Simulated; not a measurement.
**Charge transition levels of the Al on the Si site in Si, term by term**

All numbers below come from an electronic-structure code, DFT PBE, scalar-relativistic, plane waves, PAW. Run with 420 eV cutoff, 3×3×3 k-mesh, Gaussian smearing of 0.01 eV, collinear spin in charge 0 alone.

Host crystal, relaxed:

```
Si
1.0
     0.00000    2.73505    2.73505
     2.73505    0.00000    2.73505
     2.73505    2.73505    0.00000
Si
2
Direct
  0.25000 0.25000 0.25000
  0.00000 0.00000 0.00000
```

The Al on the Si site was set at (0.250, 0.250, 0.250) of the host cell, in a supercell of 8 sites (164 Å³), relaxed at fixed cell in each charge q. The host's Kohn–Sham gap is 0.61 eV and its static dielectric constant 13.0 (mean). For each charge: the supercell's free energy over the neutral one with q electrons exchanged at the valence band top, F(q) − F(0) + qE_v; the image-charge term; and the term that aligns the potential far from the defect with the host's.

```json
{"q": "+1", "F(q) − F(0) + qE_v (eV)": "0.510", "image charge (eV)": "0.288", "alignment (eV)": "-0.414"}
{"q": "0", "F(q) − F(0) + qE_v (eV)": "0.000", "image charge (eV)": "0.000", "alignment (eV)": "0.000"}
{"q": "-1", "F(q) − F(0) + qE_v (eV)": "-0.161", "image charge (eV)": "0.288", "alignment (eV)": "0.122"}
```

Add the terms and find the levels between neighbouring charges, ε(q/q′) = [A(q′) − A(q)]/(q − q′), with and without the two corrections.

A(q): 0.384 eV for +1, 0.000 eV for 0, 0.248 eV for -1.
```tsv
level	corrected (eV over E_v)	uncorrected (eV)
(+1/0)	-0.38	-0.51
(0/-1)	0.25	-0.16
```

As a check, a point charge in a simple cubic cell of this volume has q²αe²/(2εL) = 0.288 q² eV (e² = 14.40 eV Å, α = 2.837, L = 5.47 Å); the shape of the real cell can change it somewhat. The term grows as q², so it pushes donor levels down and acceptor levels up. The program doubts the alignment for q = +1, -1, so levels beside it are uncertain by about that term.

Which of these charges is lowest with the Fermi level at the valence band top, at mid-gap and at the conduction band bottom?

The line A(q) + qE_F that lies lowest gives the charge: 0 at E_F = 0.00 eV, -1 at E_F = 0.30 eV, -1 at E_F = 0.61 eV. (+1/0) falls outside this Kohn–Sham gap, so the change of charge isn't reached within it; the real gap is usually wider and may hold a localised level, while a level that comes from a carrier in the host's bands only marks the band edge and moves with it. In charge +1, 0 the cell has partly filled levels, from a carrier spread over the host's bands, a defect level that the small cell broadens into a band, or a degenerate defect level that the symmetric start can't split, so the levels beside it are doubtful. In charge +1 the extra carrier may sit in the host's bands, sampled away from their edge; a term of -0.38 eV would put the level beside it at that edge (it also undoes corrections that don't apply to a spread carrier) and isn't included above. Charges beyond those computed could lie lower near the band edges.

The neutral defect forms at 0.99 eV with atoms taken from and returned to the elements. What are the formation energies at those three Fermi levels, and what share of sites would hold the defect at 1200 K with E_F at mid-gap, if the host still stood at that temperature?

E_f = E_f(0) + A(q) + qE_F = 0.99, 0.94, 0.63 eV. In the dilute limit the share is exp(−E_f/k_BT) = exp(−0.935/0.1034) = 1.2×10⁻⁴, leaving out degeneracy and vibrational entropy. Both elements stand at their elemental potentials, a limit that the host or competing compounds often put out of reach. The small cell and the narrow Kohn–Sham gap leave errors of tenths of an eV or more, which change the share by orders of magnitude.

Time and hardware: 6 of the runs behind this needed 0.58 to 3.5 s of wall time each (median 1.6 s), on 1 to 4 threads of AMD EPYC 7B13 (Zen 3) or Intel Xeon 6975P-C (Granite Rapids), where recorded. Among them: PBE single point, 0.58 s on 4 threads; PBE relaxation (3 runs), 1.4 to 3.5 s each on 4 threads. Launch command of the longest: `dft run input.yaml --threads 4 --pin off --max-ram 10240MiB --backend cpu --events-out ev --progress --plain --runs-dir out`. This isn't a like-for-like benchmark. Some machines were shared, and the program was a development build.
